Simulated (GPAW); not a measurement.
Se:

```
Se
1.0
     4.36620    0.00000    0.00000
    -2.18310    3.78124    0.00000
     0.00000    0.00000    4.95360
Se
3
Direct
  0.77460 0.77460 0.00000
  0.00000 0.22540 0.66667
  0.22540 0.00000 0.33333
```

| Property | Result |
| --- | --- |
| Program | GPAW 26.7.0 |
| Task | relaxation of cell and atoms |
| Functional | SCAN |
| Potentials or basis | GPAW PAW data sets (gpaw-data 1.2.1) |
| Cutoff | 600 eV |
| Basis | pw |
| k mesh | 5 × 5 × 4 |
| Occupations | fermi-dirac, width 0.05 eV |
| Spin | no spin polarisation |

At the start: pressure 0.9 GPa; volume 27.26 Å³/atom.

**Question.** How do energy, volume and symmetry change on relaxing?

**Answer.** Over 13 steps the energy falls by 2.8 meV/atom and the volume is 28.27 Å³/atom (+3.7 %); space group P3_121 (No. 152, to 0.05 Å).

The path:
| step | energy change (eV) | largest force (eV/Å) | pressure (GPa) | volume (Å³) |
| --- | --- | --- | --- | --- |
| 1 | 0.0000 | 0.0474 | 0.93 | 81.78 |
| 2 | -0.0013 | 0.0127 | 0.73 | 81.97 |
| 3 | -0.0037 | 0.0913 | 0.12 | 82.66 |
| 4 | -0.0042 | 0.0983 | 0.03 | 82.86 |
| 5 | -0.0060 | 0.0761 | -0.15 | 83.63 |
| 6 | -0.0065 | 0.0333 | -0.08 | 83.85 |
| 7 | -0.0066 | 0.0046 | 0.03 | 83.85 |
| 8 | -0.0066 | 0.0027 | 0.06 | 83.83 |
| 9 | -0.0067 | 0.0124 | 0.12 | 83.83 |
| 10 | -0.0069 | 0.0237 | 0.18 | 83.93 |
| 11 | -0.0073 | 0.0337 | 0.22 | 84.25 |
| 12 | -0.0082 | 0.0340 | 0.16 | 84.74 |
| 13 | -0.0083 | 0.0105 | 0.06 | 84.82 |

Final structure:
```xyz
3
Lattice="4.4274 0.0003 0.0000 -2.2134 3.8344 0.0000 0.0000 0.0000 4.9963" Properties=species:S:1:pos:R:3 pbc="T T T"
Se    1.7246    2.9871    0.0000
Se   -0.4888    0.8473    3.3311
Se    0.9782    0.0003    1.6652
```

Caveat: the real-space grid changes only in steps as the cell moves; the PAW data sets were made with another functional, which shifts forces and pressure a little.

Cost: the SCAN cell relaxation behind this (3 atoms in its input) needed 27 min of wall time on one thread of Intel Xeon Platinum 8488C (Sapphire Rapids). The host was shared, so the time is rough.
